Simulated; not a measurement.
The system is SbAs.

```
Sb As
1.0
     2.03271    1.17359    3.71659
    -2.03271    1.17359    3.71659
     0.00000   -2.34718    3.71659
Sb As
1 1
Direct
  0.77090 0.77090 0.77090
  0.22910 0.22910 0.22910
```

The cell is a database's computed one.

- Program: an electronic-structure code
- Task: relaxation of cell and atoms
- Functional: PBEsol
- Potentials or basis: all-electron LAPW, scalar-relativistic
- Basis error allowed: 0.001 eV/atom
- k mesh: 8 × 8 × 8
- Occupations: fermi-dirac, width 0.05 eV
- Spin: no spin polarisation

At the start: volume 26.60 Å³/atom.

Problem. Where does the relaxation end?

Solution. Over 6 steps the energy falls by 14.0 meV/atom and the volume is 25.06 Å³/atom (-5.8 %); space group R3m (No. 160, to 0.05 Å).

Step by step:
| step | energy change (eV) | largest force (eV/Å) | volume (Å³) |
| --- | --- | --- | --- |
| 1 | 0.0000 | 0.0993 | 53.20 |
| 2 | -0.0130 | 0.0454 | 48.69 |
| 3 | -0.0260 | 0.0135 | 50.30 |
| 4 | -0.0278 | 0.0350 | 50.26 |
| 5 | -0.0280 | 0.0051 | 50.12 |
| 6 | -0.0281 | 0.0052 | 50.12 |

Final structure:
```cif
data_structure
_symmetry_space_group_name_H-M 'P 1'
_symmetry_Int_Tables_number 1
_cell_length_a 4.2233
_cell_length_b 4.2233
_cell_length_c 4.2233
_cell_angle_alpha 57.430
_cell_angle_beta 57.430
_cell_angle_gamma 57.430
_cell_volume 50.12
loop_
_atom_site_label
_atom_site_type_symbol
_atom_site_fract_x
_atom_site_fract_y
_atom_site_fract_z
_atom_site_occupancy
Sb1 Sb 0.76678 0.76678 0.76678 1
As1 As 0.23322 0.23322 0.23322 1
```

Timing: the PBEsol cell relaxation behind this (2 atoms in its input) took 2.6 min of wall time on one thread of Intel Xeon at 2.7 GHz, with a peak memory of 0.42 GiB. The command was `dft run input.yaml --threads 1 --pin off --max-ram 3072MiB --backend cpu --events-out ev --progress --plain --runs-dir out`. The host was shared, so the time is rough. The program was a development build.
